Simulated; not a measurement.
**InTe: a single-point run**

Aim: a sound single-point run of InTe. The structure is shown as the input types it.

Computed with an electronic-structure code (DFT, PBE, all-electron LAPW, scalar-relativistic, unless a step's input says otherwise).

### 1 The system as given

Symmetry: I4mm, No. 107, tetragonal system. Conventional cell: a = 4.080 Å, b = 4.080 Å, c = 5.770 Å, α = 90.00°, β = 90.00°, γ = 90.00°. Around In (site symmetry 4mm) lie 6 Te at 2.85 to 2.92 Å. Around Te (site symmetry 4mm) lie 6 In at 2.85 to 2.92 Å.

As a file:

```
In Te
1.0
     0.00000    2.88500    2.88500
     2.88500    0.00000    2.88500
     2.88500    2.88500    0.00000
In Te
1 1
Direct
  0.99480 0.00520 0.00520
  0.50000 0.50000 0.50000
```

### 2 Running it

Input file input.yaml:

```yaml
crystal:
  lattice:
    - [0.0, 2.885, 2.885]
    - [2.885, 0.0, 2.885]
    - [2.885, 2.885, 0.0]
  atoms:
    - { symbol: In, position: [-0.0051993068, 0.0051993068, 0.0051993068] }
    - { symbol: Te, position: [0.5, 0.5, 0.5] }
kpoints:
  mp_grid: { grid: [1, 1, 1] }
scf:
  occupations: { method: fermi_dirac, width: 0.03 }
  max_iter: 80
hamiltonian:
  xc: pbe
  pseudopotentials: { kind: all_electron, lapw: { basis_error: 0.0005 } }
output:
  forces: true
  stress: true
  eigenvalues: true
```

Run with:

```console
$ dft run input.yaml --threads 1 --pin off --max-ram 2048MiB --backend cpu --events-out ev --progress --plain --runs-dir out
```

Q: Will this input give a usable result? If not, why, and what should change?

The program finished normally. It gives a pressure of 70 GPa, which is large; a structure far from rest gives such values too, whatever the setting.

Look at the input: kpoints.mp_grid.grid is [1, 1, 1]. One k-point can't sample the Brillouin zone of so small a cell.

To check: set kpoints.mp_grid.grid to [10, 10, 10].

Run times: of two timed runs behind this (inputs of 2 atoms), the shorter took 2.5 s of wall time and the longer 50 s, on one thread of Arm Neoverse V1. The hosts were shared with other jobs. The program was a development build.
